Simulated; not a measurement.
A relaxation computed with an electronic-structure code, from input to last step.

```yaml
crystal:
  lattice:
    - [3.3056061984, 0.0, 0.0]
    - [-1.6528030992, 2.8627389427, 0.0]
    - [0.0, 0.0, 10.825164]
  atoms:
    - { symbol: In, position: [0.0, 0.0, 0.998534] }
    - { symbol: Ga, position: [0.66666667, 0.33333333, 0.259491] }
    - { symbol: Ga, position: [0.66666667, 0.33333333, 0.738009] }
    - { symbol: Ga, position: [0.0, 0.0, 0.498224] }
    - { symbol: "N", position: [0.66666667, 0.33333333, 0.079963] }
    - { symbol: "N", position: [0.66666667, 0.33333333, 0.555965] }
    - { symbol: "N", position: [0.0, 0.0, 0.316436] }
    - { symbol: "N", position: [0.0, 0.0, 0.795179] }
basis:
  ecutwfc: 420
kpoints:
  mp_grid: { grid: [12, 12, 4] }
hamiltonian:
  xc: pbesol
scf:
  occupations: { method: gaussian, width: 0.02 }
output:
  forces: true
  stress: true
  eigenvalues: true
relax:
  adjacent_minimum: "off"
  f_tol: 0.01
  max_steps: 40
```

```bash
dft run input.yaml --threads 2 --pin off --max-ram 5120MiB --backend cpu --events-out ev --progress --plain --runs-dir out
```

Theory: DFT PBEsol, scalar-relativistic, plane waves, PAW.

Of 3 frames 3 are shown, positions in Å and forces in eV/Å; the SCF threshold varies from step to step.

```xyz
8
Lattice="3.3056 0.0000 0.0000 -1.6528 2.8627 0.0000 0.0000 0.0000 10.8252" Properties=species:S:1:pos:R:3:forces:R:3 pbc="T T T" step=1 free_energy_over_end_meV_per_atom=0.08
In    0.0000    0.0000   10.8093    0.0000    0.0000    0.0585
Ga    1.6528    0.9542    2.8090    0.0000    0.0000   -0.0490
Ga    1.6528    0.9542    7.9891    0.0000    0.0000   -0.0299
Ga    0.0000    0.0000    5.3934    0.0000    0.0000    0.0379
N     1.6528    0.9542    0.8656    0.0000    0.0000   -0.0989
N     1.6528    0.9542    6.0184    0.0000    0.0000   -0.0070
N     0.0000    0.0000    3.4255    0.0000    0.0000    0.0391
N     0.0000    0.0000    8.6079    0.0000    0.0000    0.0492
8
Lattice="3.3056 0.0000 0.0000 -1.6528 2.8627 0.0000 0.0000 0.0000 10.8252" Properties=species:S:1:pos:R:3:forces:R:3 pbc="T T T" step=2 free_energy_over_end_meV_per_atom=0.00
In    0.0000    0.0000   10.8109    0.0000    0.0000   -0.0041
Ga    1.6528    0.9542    2.8039    0.0000    0.0000    0.0104
Ga    1.6528    0.9542    7.9903    0.0000    0.0000   -0.0100
Ga    0.0000    0.0000    5.3954    0.0000    0.0000    0.0075
N     1.6528    0.9542    0.8597    0.0000    0.0000   -0.0113
N     1.6528    0.9542    6.0197    0.0000    0.0000   -0.0004
N     0.0000    0.0000    3.4263    0.0000    0.0000   -0.0026
N     0.0000    0.0000    8.6118    0.0000    0.0000    0.0105
8
Lattice="3.3056 0.0000 0.0000 -1.6528 2.8627 0.0000 0.0000 0.0000 10.8252" Properties=species:S:1:pos:R:3:forces:R:3 pbc="T T T" step=3 free_energy_over_end_meV_per_atom=0.00
In    0.0000    0.0000   10.8106    0.0000    0.0000   -0.0005
Ga    1.6528    0.9542    2.8041    0.0000    0.0000    0.0050
Ga    1.6528    0.9542    7.9900    0.0000    0.0000   -0.0020
Ga    0.0000    0.0000    5.3958    0.0000    0.0000    0.0007
N     1.6528    0.9542    0.8594    0.0000    0.0000   -0.0038
N     1.6528    0.9542    6.0196    0.0000    0.0000    0.0018
N     0.0000    0.0000    3.4265    0.0000    0.0000   -0.0021
N     0.0000    0.0000    8.6122    0.0000    0.0000    0.0009
```

Time: 52 s on 2 threads of Arm Neoverse V1 (shared host), peak memory 0.53 GiB.